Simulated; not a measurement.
Charge transition levels of the Fe on the Zn site in ZnS, term by term

Computed with DFT PBE, scalar-relativistic, plane waves, PAW. (420 eV cutoff, 2×2×2 k-mesh, shifted by half a step, Gaussian smearing of 0.01 eV, collinear spin)

Host crystal, relaxed:

```yaml
crystal:
  lattice:
    - [3.84407, 0.00000, 0.00000]
    - [-1.92203, 3.32906, 0.00000]
    - [0.00000, 0.00000, 6.30464]
  atoms:
    - { symbol: Zn, position: [0.33333, 0.66667, 0.00027] }
    - { symbol: Zn, position: [0.66667, 0.33333, 0.50027] }
    - { symbol: S, position: [0.33333, 0.66667, 0.37473] }
    - { symbol: S, position: [0.66667, 0.33333, 0.87473] }
```

The Fe on the Zn site was set at (0.333, 0.667, 0.000) of the host cell, in a supercell of 48 sites (968 Å³), relaxed at fixed cell in each charge q. The host's Kohn–Sham gap is 2.08 eV and its static dielectric constant 9.2 (mean). For each charge: the supercell's free energy over the neutral one with q electrons exchanged at the valence band top, F(q) − F(0) + qE_v; the image-charge term; and the term that aligns the potential far from the defect with the host's.

| q | F(q) − F(0) + qE_v (eV) | image charge (eV) | alignment (eV) |
| --- | --- | --- | --- |
| +1 | -0.849 | 0.225 | 0.011 |
| 0 | 0.000 | 0.000 | 0.000 |
| -1 | 1.844 | 0.225 | -0.061 |

Task: Add the terms and find the levels between neighbouring charges, ε(q/q′) = [A(q′) − A(q)]/(q − q′), with and without the two corrections.

Result: A(q): -0.613 eV for +1, 0.000 eV for 0, 2.007 eV for -1.
```
 level corrected (eV over E_v) uncorrected (eV)
(+1/0)                     0.61              0.85
(0/-1)                     2.01              1.84
```

As a check, a point charge in a simple cubic cell of this volume has q²αe²/(2εL) = 0.224 q² eV (e² = 14.40 eV Å, α = 2.837, L = 9.89 Å); the shape of the real cell and the anisotropy of ε can change it somewhat. The term grows as q², so it pushes donor levels down and acceptor levels up.

Task: Which of these charges is lowest with the Fermi level at the valence band top, at mid-gap and at the conduction band bottom?

Result: The line A(q) + qE_F that lies lowest gives the charge: +1 at E_F = 0.00 eV, 0 at E_F = 1.04 eV, -1 at E_F = 2.08 eV. Charges beyond those computed could lie lower near the band edges.

Task: The neutral defect forms at 1.51 eV with atoms taken from and returned to the elements. What are the formation energies at those three Fermi levels, and what share of sites would hold the defect at 1200 K with E_F at mid-gap, if the host still stood at that temperature?

Result: E_f = E_f(0) + A(q) + qE_F = 0.89, 1.51, 1.43 eV. In the dilute limit the share is exp(−E_f/k_BT) = exp(−1.506/0.1034) = 4.7×10⁻⁷, leaving out degeneracy and vibrational entropy. Both elements stand at their elemental potentials, a limit that the host or competing compounds often put out of reach. The small cell and the narrow Kohn–Sham gap leave errors of tenths of an eV or more, which change the share by orders of magnitude.

Time and hardware: 7 of the runs behind this took 10 s to 9.1 min of wall time each (median 40 s), on 1 to 10 threads of Arm Neoverse V1 or Intel Xeon Platinum 8259CL (Skylake/Cascade Lake), where recorded. Among them: PBE single point, 40 s on 4 threads; PBE relaxation (3 runs), 7 to 9.1 min each on 4 threads. Launch command of the longest: `dft run input.yaml --threads 4 --pin off --max-ram 6144MiB --backend cpu --events-out ev --progress --plain --runs-dir out`. Each time covers all that its run computed. Some machines were shared, so the times are rough. The program was a development build.
